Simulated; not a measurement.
Take a crystal in which Te has been replaced by Se on all its sites, with the cell rescaled by a rough guess (in some cases also distorted within its space group) and nothing relaxed:

```yaml
crystal:
  lattice:
    - [0.00000, 3.19944, 3.19944]
    - [3.19944, 0.00000, 3.19944]
    - [3.19944, 3.19944, 0.00000]
  atoms:
    - { symbol: Bi, position: [0.00000, 0.00000, 0.00000] }
    - { symbol: Se, position: [0.50000, 0.50000, 0.50000] }
```

Level of theory: DFT PBEsol, scalar-relativistic, plane waves, PAW.

Plane waves to 420 eV, a k mesh through Γ of 12×12×12 on the computed 2-atom cell and Gaussian smearing (0.10 eV); no spin polarisation.

(1) What pressure does the cell carry?

(2) Is it a metal on this mesh?

(3) What is its energy against the elements in their standard states?

Spin-orbit coupling is left out, which matters for the bands of heavy elements. Spin polarisation was left out, and a magnetic state may lie lower.

Answers

(1) The pressure is -7.1 GPa (positive in compression), so the cell would contract.

(2) Yes, a band crosses the Fermi level.

(3) -0.055 eV/atom at this unrelaxed geometry, with the elements in the same functional.

Cost: 3 timed runs behind this (inputs of 2 to 3 atoms) took 2.4 to 6.6 s of wall time each, on 1 to 4 threads (processor not recorded). Among them: PBEsol single point, 5.4 s on one thread. The program was a development build.
